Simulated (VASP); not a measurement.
K2Se, 3 atoms in the cell. The structure is cubic, space group Fm-3m (No. 225). Conventional cell: a = 7.676 Å, b = 7.676 Å, c = 7.676 Å, α = 90.00°, β = 90.00°, γ = 90.00°. Around K (site symmetry -43m) lie 4 Se at 3.32 Å. Se (site symmetry m-3m) has 8 K at 3.32 Å as nearest neighbours. 

* Program: VASP 6.6.1
* Task: single point
* Functional: PBEsol
* Potentials or basis: VASP PAW PBE potentials, release 64 (K_sv, Se)
* Cutoff: 520 eV
* k mesh: 3 × 3 × 3
* Occupations: gaussian, width 0.01 eV
* Spin: no spin polarisation
* Dipole correction: no
* Further INCAR settings: ALGO = Fast; EDIFF = 1e-06; NBANDS = 19

Potentials or basis: VASP PAW PBE potentials, release 64 (K_sv, Se).

Command:

```sh
$ cat potpaw_PBE.64/K_sv/POTCAR potpaw_PBE.64/Se/POTCAR > POTCAR
$ mpirun -np 1 vasp_std > vasp.out
```

Hardware: 1 thread of AMD EPYC 7R13 Processor (Zen 3), on a shared host.

Task: How long does it take, and how much memory?

Result: Wall time 22 s on 1 thread of AMD EPYC 7R13 Processor (Zen 3) (shared host), peak memory 0.2 GiB. Counts: scf iterations 20, k points 4.
